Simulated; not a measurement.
## TiRh under changes of volume

One of the cells (14.955 Å³/atom); the others are scaled copies at fixed shape and fractional positions:

```xyz
2
Lattice="2.9880 0.0000 0.0000 0.0000 2.9880 0.0000 0.0000 0.0000 3.3500" Properties=species:S:1:pos:R:3 pbc="T T T"
Rh    0.0000    0.0000    0.0000
Ti    1.4940    1.4940    1.6750
```

- Program: an electronic-structure code
- Functional: LDA
- Potentials or basis: built-in PAW
- Cutoff: 420 eV (not typed: the program's choice for these potentials)
- k mesh: 9 × 9 × 8
- Occupations: fermi-dirac, width 0.05 eV
- Spin: no spin polarisation

```csv
volume (Å³/atom),energy over the lowest point (meV/atom),pressure (GPa)
14.057,0.00,0.2
14.356,?,?
14.656,15.98,-8.3
14.955,35.07,-11.9
15.254,60.50,-15.1
15.553,91.58,-18.0
15.852,127.68,-20.5
```

Task: What does the run at 14.356 Å³/atom give?

Result: Energy over the lowest point 4.00 meV/atom; pressure -4.3 GPa.

Worked out: A Birch-Murnaghan fit of order 3 (a polynomial in V^(-2/3)) to the other rows has its minimum at 14.07 Å³/atom with B0 = V·E''(V) = 225 GPa and B' = 4.5 at fixed shape and positions, which overstates the stiffness. It gives 3.97 meV/atom at 14.356 Å³/atom, against the run's 4.00, and -dE/dV = -4.3 GPa, against -4.3.

Energies are extrapolated to zero smearing.

Caveats: the PAW data sets come from PBE, with cores solved anew for the run's functional, which leaves a small shift of forces and pressure.

Time and hardware: 7 timed runs behind this (LDA single point; inputs of 2 atoms) needed 4.6 to 6.3 s of wall time each (median 5.5 s), on 2 threads of Intel Xeon at 2.5 GHz (Skylake/Cascade Lake). Launch command: `dft run input.yaml --threads 2 --pin off --max-ram 5632MiB --backend cpu --events-out ev --progress --plain --runs-dir out`. The hosts were shared, and the program was a development build.
